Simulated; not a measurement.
**Al2ZnS4: the band gap up the ladder of functionals**

One table from this session's results is given with a row withheld; the runs are named, their logs left out.

The runs shown are made with an electronic-structure code. PAW datasets, plane waves. The values are computed, spin-unpolarised, and not measurements.

## The system as given

The cell was relaxed beforehand with r2SCAN.

It is cubic, Fd-3m (No. 227); conventional cell a = 10.016 Å, 17.94 Å³ an atom. Around Al lie 6 S at 2.41 Å; around Zn lie 4 S at 2.33 Å; around S lie 1 Zn at 2.33 Å and 3 Al at 2.41 Å.

Coordinates:

Space group Fd-3m:1 (No. 227). a = 10.016 Å, b = 10.016 Å, c = 10.016 Å, α = 90.00°, β = 90.00°, γ = 90.00°
```
atom  site  symmetry       x       y       z
  Al   16d      .-3m  0.3750  0.8750  0.1250
  Zn    8a      -43m  0.2500  0.2500  0.2500
   S   32e       .3m  0.3843  0.1157  0.1157
```

The first run:

File input.yaml:

```yaml
crystal:
  lattice:
    - [0.0, 5.0079493134, 5.0079493134]
    - [5.0079493134, 0.0, 5.0079493134]
    - [5.0079493134, 5.0079493134, 0.0]
  atoms:
    - { symbol: Al, position: [0.125, 0.125, 0.625] }
    - { symbol: Al, position: [0.125, 0.625, 0.125] }
    - { symbol: Al, position: [0.125, 0.125, 0.125] }
    - { symbol: Al, position: [0.625, 0.125, 0.125] }
    - { symbol: Zn, position: [0.75, 0.75, 0.75] }
    - { symbol: Zn, position: [0.5, 0.5, 0.5] }
    - { symbol: S, position: [0.3470519784, 0.8843160072, 0.8843160072] }
    - { symbol: S, position: [0.3656839928, 0.3656839928, 0.3656839928] }
    - { symbol: S, position: [0.8843160072, 0.8843160072, 0.8843160072] }
    - { symbol: S, position: [0.9029480216, 0.3656839928, 0.3656839928] }
    - { symbol: S, position: [0.3656839928, 0.9029480216, 0.3656839928] }
    - { symbol: S, position: [0.3656839928, 0.3656839928, 0.9029480216] }
    - { symbol: S, position: [0.8843160072, 0.3470519784, 0.8843160072] }
    - { symbol: S, position: [0.8843160072, 0.8843160072, 0.3470519784] }
kpoints:
  mp_grid: { grid: [4, 4, 4] }
  band_path:
    path:
      - [[0.0, 0.0, 0.0], [0.5, 3.497507715658e-35, 0.5], [0.625, 0.25, 0.625]]
      - [[0.375, 0.375, 0.75], [0.0, 0.0, 0.0], [0.5, 0.5, 0.5], [0.5, 0.25, 0.75], [0.5, 3.497507715658e-35, 0.5]]
    npoints: 10
hamiltonian:
  xc: pbe
scf:
  occupations: { method: fermi_dirac, width: 0.02 }
  n_extra_bands: 7
output:
  forces: true
  stress: true
  eigenvalues: true
```

Among the steps run: PBE bands along the symmetry lines; Single point with r2SCAN; HSE06 at the same geometry; PBE0.

One table of the session follows, with a row left open; its other results are not shown here.

| level | gap (eV) |
| --- | --- |
| PBE | 2.49 |
| r2SCAN | 2.92 |
| HSE06 | ? |
| PBE0 | 4.14 |

Q: Estimate the row for HSE06 from the others.

The run gave: gap (eV): 3.43. In the column «gap (eV)» it lies between r2SCAN (2.92) and PBE0 (4.14).

In words: The gap runs from 2.49 eV (PBE) to 4.14 eV (PBE0). Against HSE06, PBE is short by 0.94 eV, at 72 % of it, and r2SCAN 85 %. PBE0 lies 0.70 eV above HSE06, which differs from it by screening the long-range exchange.

Limits of these values: Warnings in the runs' records: stress scf threshold loose, stress exchange threshold loose.

Wall-clock times with 14 atoms in the input: PBE band structure, 9.2 s; r2SCAN single point, 10 s; PBE0 single point, 1.8 min; HSE06 single point, 2.5 min. They ran on one NVIDIA H100 GPU, with 2 threads of AMD EPYC 7R13 (Zen 3). Each time covers all that its run computed. The hosts were shared with other jobs. The program was a development build.
